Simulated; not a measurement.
Runs of the program on Te2Mo. The cell holds a slab with vacuum, 12 atoms: a = 3.561 Å, b = 3.561 Å, c = 38.990 Å, α = 90.00°, β = 90.00°, γ = 120.00°.

```tsv
task	level	U	cell	k mesh	points for each segment of the path	hubbard projectors	double counting	gap on the mesh (eV)	relaxed volume (Å³/atom)	largest force (eV/Å)
band structure	revPBE	-	as given	9 × 9 × 1	10	-	-	1.00	-	(b)
single point	PBEsol+U	Mo d U = 4 eV	as given	7 × 7 × 1	-	ortho-atomic (the default)	fll (the default)	1.12	-	0.25
single point	PBEsol+U	Mo d U = 3 eV	as given	7 × 7 × 1	-	ortho-atomic (the default)	fll (the default)	1.12	-	0.23
relaxation of cell and atoms	RPBE	-	relaxed	9 × 9 × 1	-	-	-	1.01	40.00	-
single point	PBEsol+U	Mo d U = 2 eV	as given	7 × 7 × 1	-	ortho-atomic (the default)	fll (the default)	1.12	-	0.21
relaxation of cell and atoms	BLYP	-	relaxed	7 × 7 × 1	-	-	-	(a)	41.21	0.01
single point	PBEsol	-	as given	7 × 7 × 1	-	-	-	(c)	-	0.18
```

Alike in all rows: potentials or basis built-in PAW; no spin polarisation; cutoff (eV) 420; smearing fermi-dirac 0.05 eV.

Problem. Fill in the values left out.

Solution. (a) 1.17; (b) 0.34; (c) 1.09.

Caveats: spin-orbit coupling is left out, which moves the levels of the heavy elements; the PAW data sets come from PBE, with cores solved anew for the run's functional, which leaves a small shift of forces and pressure; odd divisions of the mesh miss points on the zone boundary, where band edges often lie, so the gap on the mesh can be too wide (some runs); the U is typed as a test and isn't derived for this compound (some runs); the plane-wave basis is chosen anew once the cell has moved, so the energies of steps on either side of that aren't comparable (some runs); without dispersion, layers of such crystals drift apart on relaxing, which shifts levels and gaps (some runs); volumes and pressures include the vacuum (some runs).

A k mesh can miss the band edges, and the runs leave out spin-orbit coupling on Mo, Te.

Wall times with 12 atoms in the input: PBEsol single point, 6.3 s; PBEsol+U single point (3 runs), 8.2 to 8.6 s each; revPBE band structure, 55 s; BLYP cell relaxation, 3.6 min; RPBE cell relaxation, 5.3 min. They ran on 4 threads of Arm Neoverse V1 or Arm Neoverse V2. Launch command: `dft run input.yaml --threads 4 --pin off --max-ram 11264MiB --backend cpu --events-out ev --progress --plain --runs-dir out`. Each time covers all that its run computed. The hosts were shared with other jobs. The program was a development build.
